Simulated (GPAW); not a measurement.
# ZnSe (Stilleite) (F-43m) in GPAW: settings compared

Aim: see how the results for ZnSe (Stilleite) move with the level of theory and the settings. Levels: SCAN, vdW-DF, LDA, PBE, OLYP+D4. Tasks: equation of state, band structure.

Program: GPAW 26.7.0. These are calculated values, not measurements. Logs are shortened: lines on timing, memory, paths and dates and some standing lists are left out, and cuts for length are marked. The log counts tension as positive stress, the text compression.

**What was measured.**

From “Alloy Disordering Effects on the Thermal Conductivity and Energy Gap Temperature Dependence of Cd1−xZnxSe Ternary Crystals Grown by the Bridgman Method”, 2023, pmc:10253836, for a bulk crystal of ZnSe at 300 K: band gap 2.695 ± 0.003 eV (an exciton energy, a little under the gap).

How close the calculation comes is told below.

**1. The crystal as given**

Symmetry: F-43m, No. 216, cubic system. Conventional cell: a = 5.668 Å, b = 5.668 Å, c = 5.668 Å, α = 90.00°, β = 90.00°, γ = 90.00°. Se (site symmetry -43m) has 4 Zn at 2.45 Å as nearest neighbours. Around Zn (site symmetry -43m) lie 4 Se at 2.45 Å.

**2. Equation of state, SCAN**

Contents of run.py:

```python
from ase.eos import EquationOfState
from ase.io import Trajectory, read
from ase.units import GPa
from gpaw import GPAW, PW

atoms = read('ZnSe.cif')

traj = Trajectory('eos.traj', 'w')
volumes, energies = [], []
for x in [0.94, 0.96, 0.98, 1.0, 1.02, 1.04, 1.06]:
    a = atoms.copy()
    a.set_cell(atoms.cell * x**(1 / 3), scale_atoms=True)
    calc = GPAW(mode=PW(600),
                xc='MGGA_X_SCAN+MGGA_C_SCAN',
                kpts={'size': (7, 7, 7), 'gamma': True},
                occupations={'name': 'fermi-dirac', 'width': 0.05},
                nbands=18,
                convergence={'density': 1e-05, 'energy': 1e-05},
                maxiter=150,
                txt=f'eos-{x:.2f}.txt')
    a.calc = calc
    energies.append(a.get_potential_energy(force_consistent=True))
    volumes.append(a.get_volume())
    p = -a.get_stress()[:3].mean() / GPa
    calc.write(f'eos-{x:.2f}.gpw')
    traj.write(a)
    print(f'{x:.2f} {volumes[-1]:10.4f} A^3 {energies[-1]:14.6f} eV {p:9.3f} GPa', flush=True)

v0, e0, B = EquationOfState(volumes, energies, eos='birchmurnaghan').fit()
print(f'V0 = {v0:.4f} A^3, E0 = {e0:.6f} eV, B0 = {B / GPa:.2f} GPa')
```

Contents of ZnSe.cif:

```cif
data_ZnSe
_cell_length_a 4.00759839
_cell_length_b 4.00759839
_cell_length_c 4.00759839
_cell_angle_alpha 60.00000000
_cell_angle_beta 60.00000000
_cell_angle_gamma 60.00000000
_space_group_name_H-M_alt 'P1'
_space_group_name_Hall 'P 1'
_space_group_IT_number 1
loop_
_space_group_symop_operation_xyz
'x,y,z'
loop_
_atom_site_label
_atom_site_type_symbol
_atom_site_symmetry_multiplicity
_atom_site_Wyckoff_symbol
_atom_site_fract_x
_atom_site_fract_y
_atom_site_fract_z
_atom_site_occupancy
Se1 Se 1 a 0.7500000000 0.7500000000 0.7500000000 1
Zn1 Zn 1 a 0.0000000000 0.0000000000 0.0000000000 1
```

Potentials or basis: GPAW PAW data sets (gpaw-data 1.2.1), pw.

Started as:

```
> OMP_NUM_THREADS=1 python run.py
```

What it wrote:

```text
__  _  _
 | _ |_)|_||  |
 |__||  | ||/\| - 26.7.0

Input parameters:
  mode=PW(ecut=600.0),
  convergence={'density': 1e-05, 'energy': 1e-05},
  kpts=MonkhorstPack(size=(7, 7, 7), gamma=True),
  maxiter=150,
  nbands=18,
  occupations=Occupations(name='fermi-dirac', width=0.05),
  xc=XC(name='MGGA_X_SCAN+MGGA_C_SCAN')

Diagonalizing LCAO Hamiltonian
Converting LCAO to pw mode

                        Se

       Zn

Atoms  # Å, Bohr magnetons
|   | symbol |        x |        y |        z |    initial magnetic moments |
|---|--------|----------|----------|----------|-----------------------------|
| 0 |     Se | 5.930153 | 3.423775 | 2.420975 | ( 0.0000,  0.0000,  0.0000) |
| 1 |     Zn | 0.000000 | 0.000000 | 0.000000 | ( 0.0000,  0.0000,  0.0000) |

Unit cell  # Å
| periodic |        x |        y |        z |  lengths |    angles |
|----------|----------|----------|----------|----------|-----------|
|      yes | 3.953435 | 0.000000 | 0.000000 | 3.953435 | 60.000000 |
|      yes | 1.976718 | 3.423775 | 0.000000 | 3.953435 | 60.000000 |
|      yes | 1.976718 | 1.141258 | 3.227966 | 3.953435 | 60.000000 |

Number of symmetries: 24
Symmetry operations  # r_c * U_cc + t_c -> r_c
|    | kind |            matrix            |
|----|------|------------------------------|
|  0 |  E   |  1, 0, 0,  0, 1, 0,  0, 0, 1 |
|  1 |  σ   |  1, 0, 0,  0, 0, 1,  0, 1, 0 |
|  2 |  σ   |  1, 0,-1,  0, 1,-1,  0, 0,-1 |
|  3 |  C3  |  1, 0,-1,  0, 0,-1,  0, 1,-1 |
|  4 |  C3  |  1,-1, 0,  0,-1, 1,  0,-1, 0 |
|  5 |  σ   |  1,-1, 0,  0,-1, 0,  0,-1, 1 |
|  6 |  σ   |  0, 1, 0,  1, 0, 0,  0, 0, 1 |
|  7 |  C3  |  0, 1, 0,  0, 0, 1,  1, 0, 0 |
|  8 |  C2  |  0, 1,-1,  1, 0,-1,  0, 0,-1 |
|  9 |  S4  |  0, 1,-1,  0, 0,-1,  1, 0,-1 |
| 10 |  C3  |  0, 0, 1,  1, 0, 0,  0, 1, 0 |
| 11 |  σ   |  0, 0, 1,  0, 1, 0,  1, 0, 0 |
| 12 |  S4  |  0, 0,-1,  1, 0,-1,  0, 1,-1 |
| 13 |  C3  |  0, 0,-1,  0, 1,-1,  1, 0,-1 |
| 14 |  S4  |  0,-1, 1,  1,-1, 0,  0,-1, 0 |
| 15 |  C2  |  0,-1, 1,  0,-1, 0,  1,-1, 0 |
| 16 |  C3  |  0,-1, 0,  1,-1, 0,  0,-1, 1 |
| 17 |  S4  |  0,-1, 0,  0,-1, 1,  1,-1, 0 |
| 18 |  S4  | -1, 1, 0, -1, 0, 1, -1, 0, 0 |
| 19 |  C3  | -1, 1, 0, -1, 0, 0, -1, 0, 1 |
| 20 |  C3  | -1, 0, 1, -1, 1, 0, -1, 0, 0 |
| 21 |  S4  | -1, 0, 1, -1, 0, 0, -1, 1, 0 |
| 22 |  σ   | -1, 0, 0, -1, 1, 0, -1, 0, 1 |
| 23 |  C2  | -1, 0, 0, -1, 0, 1, -1, 1, 0 |

BZ-sampling:
  Number of BZ points: 343
  Number of IBZ points: 20

  Monkhorst-Pack size: [7, 7, 7]
  Monkhorst-Pack shift: [0, 0, 0]

K-points  # in reciprocal-cell coordinates
|     |                                coordinates |     weight |
|-----|--------------------------------------------|------------|
|   0 | (  0.00000000,   0.00000000,   0.00000000) | 0.00291545 |
|   1 | (  0.14285714,   0.14285714,   0.00000000) | 0.01749271 |
|   2 | (  0.14285714,   0.14285714,   0.14285714) | 0.02332362 |
|   3 | (  0.28571429,   0.14285714,   0.14285714) | 0.03498542 |
|   4 | (  0.28571429,   0.28571429,   0.00000000) | 0.01749271 |
|   5 | (  0.28571429,   0.28571429,   0.14285714) | 0.06997085 |
|   6 | (  0.28571429,   0.28571429,   0.28571429) | 0.02332362 |
|   7 | (  0.42857143,  -0.28571429,  -0.28571429) | 0.03498542 |
|   8 | (  0.42857143,   0.28571429,  -0.42857143) | 0.13994169 |
|   9 | (  0.42857143,   0.28571429,  -0.28571429) | 0.06997085 |
| ... |                                            |            |
|  19 | (  0.42857143,   0.42857143,   0.42857143) | 0.02332362 |

Plane wave coefficients: 1471
Cutoff: 600.0 eV

Spin-components: 1 (collinear spins)
Bands:           18
Projectors:      11
Spin-degeneracy: 2
Datatype:        complex128

Parallelization:
  kpt:    1
  domain: 1
  band:   1

Density:
  Valence electrons: 18.0
  Components: 1
  Grid points: [24 24 24]
  Charge: 0.0  # |e|

Potential:
  Grid points: [24 24 24]

species:
  Se:
    name:    Selenium
    Z:       34.0
    valence: 6
    core:    28
    charge:  0.0  # [|e|]
    compensation charges:
      type: gauss
      rc: 0.27  # [Å]
      lmax: 2
    cutoffs:
      filter: 1.77  # [Å]
      core: 2.67  # [Å]
    projectors
    | kind |    occ | energy [eV] | rcut [Å] |
    |------|--------|-------------|----------|
    |   4s |  2.000 |     -17.277 |    0.847 |
    |   4p |  4.000 |      -6.512 |    1.005 |
    |    s |        |       9.935 |    0.847 |
    |    p |        |      20.699 |    1.005 |
    |    d |        |       0.000 |    0.847 |

    Using partial waves for Se as LCAO basis

  Zn:
    name:    Zinc
    Z:       30.0
    valence: 12
    core:    18
    charge:  0.0  # [|e|]
    compensation charges:
      type: gauss
      rc: 0.37  # [Å]
      lmax: 2
    cutoffs:
      filter: 2.14  # [Å]
      core: 2.28  # [Å]
    projectors
    | kind |    occ | energy [eV] | rcut [Å] |
    |------|--------|-------------|----------|
    |   4s |  2.000 |      -5.977 |    1.286 |
    |   4p |  0.000 |      -1.117 |    1.270 |
    |   3d | 10.000 |     -10.142 |    1.180 |
    |    s |        |      21.234 |    1.286 |
    |    p |        |      26.095 |    1.270 |
    |    d |        |      17.070 |    1.180 |

    Using partial waves for Zn as LCAO basis

Reference energy: -114964.858784  # eV

eigensolver:
  PPCG
  Converge bands: occupied
  niter=2

density mixing:
  MSR1-Mixer
  Pratt-step length: 0.05
  Maximum mixing coefficient: 0.75
  Old densities: 10
  SVD Regularization: 0.005
  Good broyden scale: 1.0
  Trust region scale: 1.0
  Backstep threshold: 4.0
  History deletion threshold: 6.0
  Fourier metric: weight=20.0, sigma=0.015

occupation numbers:
  Fermi-Dirac:
    width: 0.0500  # eV

poisson solver:
  ecut: 4800.0  # eV

xc functional:
  name: MGGA_X_SCAN+MGGA_C_SCAN with 2 nearest neighbor stencil

convergence criteria:
- Maximum integral of absolute [dens]ity change: 1e-05 electrons / valence electron
- Maximum [total energy] change in last 3 cyles: 1e-05 eV / valence electron
- Maximum integral of absolute [eigenst]ate change: 4e-08 eV^2 / valence electron
maximum number of iterations: 150

SCF iterations
|iter     | |      energy | eigst |  dens |
|---------|-|-------------|-------|-------|
|iter:   1| |  -34.119323 | -0.26 |       |
|iter:   2| |  -32.536725 | -0.88 | -1.29 |
|iter:   3| |  -32.878135 | -1.24 | -1.29 |
|iter:   4| |  -32.567645 | -1.03 | -1.26 |
|iter:   5| |  -32.540772 | -2.04 | -1.84 |
|iter:   6| |  -32.546459 | -2.78 | -2.13 |
|iter:   7| |  -32.546307 | -4.16 | -2.85 |
|iter:   8| |  -32.546327c| -5.07 | -3.39 |
|iter:   9| |  -32.546326c| -6.34 | -3.74 |
|iter:  10| |  -32.546326c| -7.56c| -4.83 |
|iter:  11| |  -32.546326c| -7.55c| -5.45c|

Converged in 11 steps
Energy contributions relative to reference atoms: (reference = -114964.858784)

Energy contributions:
  Kinetic:          27.656596
  Coulomb:         -23.780165
  Zero:             -0.143506
  External:          0.000000
  Xc:              -36.279251
  Entropy:          -0.000000
  Spinorbit:         0.000000
  ----------------------------
  Free energy:     -32.546326
  Extrapolated:    -32.546326

dipole moment: (-9.683161, -5.590576, -3.953134)  # |e|*Ang

Fermi level: 5.026
Eigenvalues  # (at kpt = [0.000, 0.000, 0.000])
| band index |      eig [eV] | occ [0-2] |
|------------|---------------|-----------|
|          0 |       -10.024 |     2.000 |
|          1 |        -2.808 |     2.000 |
|          2 |        -2.808 |     2.000 |
|          3 |        -2.808 |     2.000 |
|          4 |        -2.355 |     2.000 |
|          5 |        -2.355 |     2.000 |
[... 10 lines left out ...]
|         16 |        17.871 |     0.000 |
|         17 |        17.871 |     0.000 |

Gap: 1.949 eV
Transition (v -> c):
  (s=0, k=0, n=8, [0.00, 0.00, 0.00]) -> (s=0, k=0, n=9, [0.00, 0.00, 0.00])
No difference between direct/indirect transitions

Stress tensor  # eV/Ang^3
|         x |         y |         z |
|-----------|-----------|-----------|
| -0.012515 |  0.000000 |  0.000000 |
|  0.000000 | -0.012515 | -0.000000 |
|  0.000000 | -0.000000 | -0.012515 |

# Writing to eos-0.96.gpw (mode='')
```

It took 2.5 min on 1 thread of Intel Xeon 6975P-C (Granite Rapids), shared host; peak memory 0.66 GiB.

What came out:

| Quantity | Value |
| --- | --- |
| Equilibrium volume | 22.49 Å³/atom (rough: see the caveat) |
| Bulk modulus | 67 GPa (rough) |

Energy against volume, from the lowest point:
| volume (Å³/atom) | energy (meV/atom) |
| --- | --- |
| 21.391 | 12.01 |
| 21.846 | 3.76 |
| 22.301 | 0.00 |
| 22.757 | 0.39 |
| 23.212 | 4.26 |
| 23.667 | 11.38 |
| 24.122 | 21.42 |

Caveat: the PAW data sets were made with another functional, which shifts forces and pressure a little.

**3. Equation of state, vdW-DF**

run.py, as its differences from that of step 2:

```diff
@@ -5,3 +5,3 @@
 
-atoms = read('ZnSe.cif')
+atoms = read('POSCAR')
 
@@ -13,3 +13,3 @@
     calc = GPAW(mode=PW(600),
-                xc='MGGA_X_SCAN+MGGA_C_SCAN',
+                xc={'name': 'vdW-DF', 'backend': 'libvdwxc'},
                 kpts={'size': (7, 7, 7), 'gamma': True},
@@ -23,6 +23,5 @@
     volumes.append(a.get_volume())
-    p = -a.get_stress()[:3].mean() / GPa
     calc.write(f'eos-{x:.2f}.gpw')
     traj.write(a)
-    print(f'{x:.2f} {volumes[-1]:10.4f} A^3 {energies[-1]:14.6f} eV {p:9.3f} GPa', flush=True)
+    print(f'{x:.2f} {volumes[-1]:10.4f} A^3 {energies[-1]:14.6f} eV', flush=True)
```

Contents of POSCAR:

```
ZnSe
1.0
    0.0000000000      2.8338000000      2.8338000000
    2.8338000000      0.0000000000      2.8338000000
    2.8338000000      2.8338000000      0.0000000000
Se Zn
1 1
Direct
    0.7500000000      0.7500000000      0.7500000000
    0.0000000000      0.0000000000      0.0000000000
```

Potentials or basis: GPAW PAW data sets (gpaw-data 1.2.1), pw.

Started as:

```
> OMP_NUM_THREADS=1 python run.py
```

It took 45 s on 1 thread of Intel Xeon 6975P-C (Granite Rapids), shared host; peak memory 0.27 GiB.

The run converged. Its results:

```yaml
Equilibrium_volume: "25.40 Å³/atom (rough: see the caveat)"
Bulk_modulus: 44 GPa (rough)
```

Energy against volume, from the lowest point:
```tsv
volume (Å³/atom)	energy (meV/atom)
21.391	114.01
21.846	83.41
22.301	58.10
22.757	37.59
23.212	21.39
23.667	9.01
24.122	0.00
```

Caveat: the minimum lies near or beyond the end of the volumes run; the PAW data sets were made with another functional, which shifts forces and pressure a little.

[end of part 1 of 3]
